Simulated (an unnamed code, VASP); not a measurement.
# Si2Ru: VASP beside the unnamed code

```
CELL_PARAMETERS angstrom
2.84106 0.00000 0.00000
0.00000 2.84106 0.00000
0.00000 0.00000 5.20807
ATOMIC_POSITIONS crystal
Ru 0.00000 0.00000 0.00000
Si 0.50000 0.50000 0.27949
Si 0.50000 0.50000 0.72051
```

Change from the starting cell: volume scaled by 0.96.

Alike in both runs: task single point; functional r2SCAN; k mesh 9 × 9 × 5; occupations fermi-dirac, width 0.05 eV; no spin polarisation.

|  | VASP | unnamed code |
| --- | --- | --- |
| version | VASP 6.6.1 | unnamed code |
| potentials or method | VASP PAW PBE potentials, release 64 (Ru_pv, Si) | unnamed-code PAW |
| plane-wave cutoff (eV) | 520 | 500 |
| valence electrons in the cell | 22 | 24 |

```tsv
	VASP	unnamed code	unnamed code less VASP
gap on the k mesh at the Fermi level (eV)	none	none	-
pressure (GPa)	3.5	3.1	-0.41
largest component of the traceless stress (GPa)	0.07	0.16	+0.083
rms of the force components (eV/Å)	0.029	0.008	-0.0216
```

Atom by atom the forces differ by 0.022 eV/Å (rms over components). A gap of «none» marks a metal or a gap that the smearing closes. The two sets of potentials don't hold the same shells in valence.

Caveats: the PAW data sets were made with another functional, which shifts forces and pressure a little (VASP); the PAW data sets come from PBE, with cores solved anew for the run's functional, which leaves a small shift of forces and pressure (unnamed code).

Run times:

- unnamed code: 3.1 s of wall time on 1 thread of an Intel Xeon at 2.3 GHz, started by `dft run input.yaml --threads 1 --pin off --max-ram 3584MiB --backend cpu --events-out ev --progress --plain --runs-dir out`.

Each run was timed once on a shared host, so it is rough. A time includes anything else that the run computed. The unnamed code was a development build. These times show the scale of the cost.
